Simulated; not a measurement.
## MoPt at several levels of theory

One geometry, relaxed with PBE, and single points on it; plane waves with PAW potentials, scalar-relativistic unless the row names spin-orbit coupling. No spin polarisation. Meshes are on the primitive cell of 4 atoms. Gaps are the least over mesh and band path; pressure is positive in compression. Smearing is Gaussian, 0.10 eV.

```
CELL_PARAMETERS angstrom
4.50160 0.00000 0.00000
0.00000 2.74914 0.00000
0.00000 0.00000 4.96964
ATOMIC_POSITIONS crystal
Mo 0.25000 0.00000 0.16307
Mo 0.75000 0.00000 0.83693
Pt 0.25000 0.50000 0.66454
Pt 0.75000 0.50000 0.33546
```

```tsv
level	cutoff (eV)	k mesh	gap (eV)	pressure (GPa)	rough cost with bands (core-min)
PBE	420	10×16×8	0	0.0	1.2
r2SCAN	500	10×16×8	0	-4.7	2
PBE with spin-orbit coupling	420	10×16×8	0	-0.3	2.9
PBEsol	420	10×16×8	0	-9.3	1.2
```

Spin-orbit coupling is left out except in a row that names it, which matters for the bands of heavy elements.

Hardware for the timed runs behind this: one thread of Intel Xeon 6975P-C (Granite Rapids). The hosts were shared, and the program was a development build.
